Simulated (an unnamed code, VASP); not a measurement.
This is a calculation of FeSi2 (Linzhiite) for VASP 6.6.1.

The input INCAR:

```
SYSTEM = FeSi2
ALGO = Normal
EDIFF = 1E-7
ENCUT = 520
GGA = PE
ISIF = 2
ISMEAR = -1
ISPIN = 2
LASPH = .True.
LCHARG = .False.
LMAXMIX = 4
LORBIT = 11
LREAL = .False.
LWAVE = .False.
MAGMOM = 3 0 0
NBANDS = 19
NELM = 120
PREC = Accurate
SIGMA = 0.05
```

Contents of KPOINTS:

```
k-points
0
Gamma
  10 10 5
  0 0 0
```

The input POSCAR:

```
FeSi2
1.0
    2.7366408154      0.0000000000      0.0000000000
    0.0000000000      2.7366408154      0.0000000000
    0.0000000000      0.0000000000      5.2285745534
Fe Si
1 2
Direct
    0.0000000000      0.0000000000      0.0000000000
    0.5000000000      0.5000000000      0.7300000000
    0.5000000000      0.5000000000      0.2700000000
```

Potentials or basis: VASP PAW PBE potentials, release 64 (Fe, Si).

Run with:

```sh
$ cat potpaw_PBE.64/Fe/POTCAR potpaw_PBE.64/Si/POTCAR > POTCAR
$ mpirun -np 1 vasp_std > vasp.out
```

Translate it to the unnamed code. Potentials there: unnamed-code PAW.

As run (the cutoff follows the program's own potentials):

input.yaml

```yaml
crystal:
  lattice:
    - [2.7366408154, 0.0, 0.0]
    - [0.0, 2.7366408154, 0.0]
    - [0.0, 0.0, 5.2285745534]
  atoms:
    - { symbol: Fe, position: [0.0, 0.0, 0.0], spin: 3.0 }
    - { symbol: Si, position: [0.5, 0.5, 0.73] }
    - { symbol: Si, position: [0.5, 0.5, 0.27] }
hamiltonian:
  xc: pbe
  pseudopotentials: { kind: paw }
magnetization:
  spin_polarized: true
kpoints:
  mp_grid: { grid: [10, 10, 5] }
scf:
  occupations: { method: fermi_dirac, width: 0.05 }
output:
  forces: true
  stress: true
  eigenvalues: true
```

Potentials or basis: unnamed-code PAW.

Run with:

```console
$ dft run input.yaml --threads 2 --pin off --max-ram 5120MiB --backend cpu --events-out ev --progress --plain --runs-dir out
```

Both were run:

|  | VASP | unnamed code | unnamed code less VASP |
| --- | --- | --- | --- |
| gap on the k mesh at the Fermi level (eV) | none | none | - |
| pressure (GPa) | -6.7 | -6.7 | -0.04 |
| largest component of the traceless stress (GPa) | 2.43 | 2.44 | +0.008 |
| rms of the force components (eV/Å) | 0.088 | 0.083 | -0.0057 |
| net moment per atom (μB) | 0.04 | 0.04 | 0.000 |

Atom by atom the forces differ by 0.006 eV/Å (rms over components). A gap of «none» marks a metal or a gap that the smearing closes. The functional is the same, so the differences come from potentials, cutoffs and numerics. The two sets of potentials don't hold the same shells in valence.

Caveats: the starting moments weren't kept (unnamed code).

Time and hardware:

- unnamed code: 5.3 s of wall time on 2 threads of an Arm Neoverse V1, started by `dft run input.yaml --threads 2 --pin off --max-ram 5120MiB --backend cpu --events-out ev --progress --plain --runs-dir out`.

Each run was timed once on a shared host, so it is rough. A time includes anything else that the run computed. The unnamed code was a development build.
